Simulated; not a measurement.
## Zone-centre phonons of YS at 6 GPa: input and output

The calculation used an electronic-structure code, DFT PBEsol, scalar-relativistic, plane waves, PAW.

Launched with:
```bash
dft run input.yaml --threads 1 --pin off --max-ram 3072MiB --backend cpu --events-out ev --progress --plain --runs-dir out
```

Input (bare energies are in eV):
```yaml
crystal:
  lattice:
    - [0.0, 2.6838233807, 2.6838233807]
    - [2.6838233807, 0.0, 2.6838233807]
    - [2.6838233807, 2.6838233807, 0.0]
  atoms:
    - { symbol: "Y", position: [0.5, 0.5, 0.5] }
    - { symbol: S, position: [0.0, 0.0, 0.0] }
basis:
  ecutwfc: 420
kpoints:
  mp_grid: { grid: [14, 14, 14] }
hamiltonian:
  xc: pbesol
scf:
  occupations: { method: fermi_dirac, width: 0.15 }
output:
  eigenvalues: true
phonons:
  method: dfpt
  eigenvectors: true
```

The end of the output:
```
--- Phonons (Γ-DFPT): 2 representative perturbations + reference, on 244 of 2744 k-points (Σ response iterations 6) ---
  k mesh reduced under 8 symmetry operations, with k and −k counted as one. Each operation leaves every solved perturbation unchanged. A smaller set is not used because it would not reduce the number of displacements ...
  ASR residual: 4.295e-4 → 0.000e0 eV/Å²; symmetrization residual: 2.585e-6 eV/Å²
  ASR residual per site (eV/Å²): 4.29e-4 8.03e-5
  Γ frequencies (cm⁻¹): 0.00 0.00 0.00 325.83 325.83 325.83
  non-analytic LO–TO correction: not included (Born effective charges unavailable; polar crystals: no LO–TO splitting at Γ)
```

It took 35 s on 1 thread of Arm Neoverse V2, on a shared host, peak memory 0.65 GiB.

In a metal, frequencies and elastic constants depend on the k mesh and the smearing, soft modes and shear constants most. Spin polarisation was left out, and a magnetic state may lie lower. Other phases may be more stable at this pressure.